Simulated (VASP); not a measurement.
This VASP 6.6.1 run on ScAs needs a look.

File INCAR:

```
PREC = Accurate
ENCUT = 520
EDIFF = 1E-7
ISMEAR = -1
SIGMA = 0.02
LREAL = False
LASPH = True
NELM = 77
ALGO = Damped
ISIF = 2
LWAVE = False
LCHARG = True
LORBIT = 10
LELF = True
LVHAR = True
TIME = 8.0
```

The input KPOINTS:

```
regular mesh
0
Gamma
  8 8 8
```

The input POSCAR:

```
ScAs
1.0
    0.0475420000      2.6662250000      2.7317070000
    2.7793150000      0.0420150000      2.7372330000
    2.8333620000      2.7257990000     -0.0120320000
As Sc
1 1
Cartesian
    2.8301095000      2.7170195000      2.7284540000
    0.0000000000      0.0000000000      0.0000000000
```

Potentials or basis: VASP PAW LDA potentials, release 64 (As, Sc_sv).

The run is started by

```sh
$ cat potpaw_LDA.64/As/POTCAR potpaw_LDA.64/Sc_sv/POTCAR > POTCAR
$ mpirun -np 1 vasp_std > vasp.out
```

OUTCAR:

```text
PREC = Accurate
   ENCUT = 520
   EDIFF = 1E-7
   ISMEAR = -1
   LREAL = False
   LASPH = True
   NELM = 77
   ISIF = 2
   LORBIT = 10

 ion  position               nearest neighbor table
   1  0.500  0.500  0.500-   2 2.68   2 2.68   2 2.74   2 2.74   2 2.78   2 2.78
   2  0.000  0.000  0.000-   1 2.68   1 2.68   1 2.74   1 2.74   1 2.78   1 2.78

  LATTYP: Found a triclinic cell.
 ALAT       =     6.7256961810
 B/A-ratio  =     0.5675979268
 C/A-ratio  =     0.5713021865
[... 190 lines left out ...]
  Total       94.9943834     98.2759218     97.3202352     -0.3070121      3.3342823      3.0921931
  in kB     3731.9547984   3860.8735077   3823.3283472    -12.0612941    130.9908052    121.4800764
  external PRESSURE =    3805.3855511 kB  Pullay stress =       0.0000000 kB

 VOLUME and BASIS-vectors are now :
 -----------------------------------------------------------------------------
  energy-cutoff  :      520.00
  volume of cell :       40.78
      direct lattice vectors                 reciprocal lattice vectors
     0.047542000  2.666225000  2.731707000    -0.182962836  0.190989845  0.182844105
     2.779315000  0.042015000  2.737233000     0.183367711 -0.189799971  0.182058969
     2.833362000  2.725799000 -0.012032000     0.176137673  0.182974807 -0.181654161

 POSITION                                       TOTAL-FORCE (eV/Angst)
 -----------------------------------------------------------------------------------
      2.83011      2.71702      2.72845         0.000000     -0.000000      0.000000
      0.00000      0.00000      0.00000        -0.000000      0.000000     -0.000000
 -----------------------------------------------------------------------------------
    total drift:                               -0.000000      0.000000      0.000000

  FREE ENERGIE OF THE ION-ELECTRON SYSTEM (eV)
  ---------------------------------------------------
  free  energy   TOTEN  =       681.2292853007 eV

  energy  without entropy=      681.2292853007  energy(sigma->0) =      681.22928530

 total charge

# of ion       s       p       d       tot
------------------------------------------
    1        0.774   0.929   0.175   1.878
    2        1.643   3.943   6.072  11.658
--------------------------------------------------
tot          2.417   4.872   6.246  13.536
```

On the terminal:

```text
POSCAR found type information on POSCAR AsSc
[... 28 lines left out ...]

 soft stop encountered!  aborting job ...
 deleting file STOPCAR
```

Diagnose the run.

The calculation hadn't finished when its time ran out. The input holds a flaw that was put in on purpose: damping step far too long (ALGO = Damped; TIME = 8).

Time and hardware: the VASP run behind this (2 atoms in its input) was stopped at its time limit after 5.2 min of wall time on one MPI rank of Intel Xeon Platinum 8488C (Sapphire Rapids). The host was shared, so the time is rough.
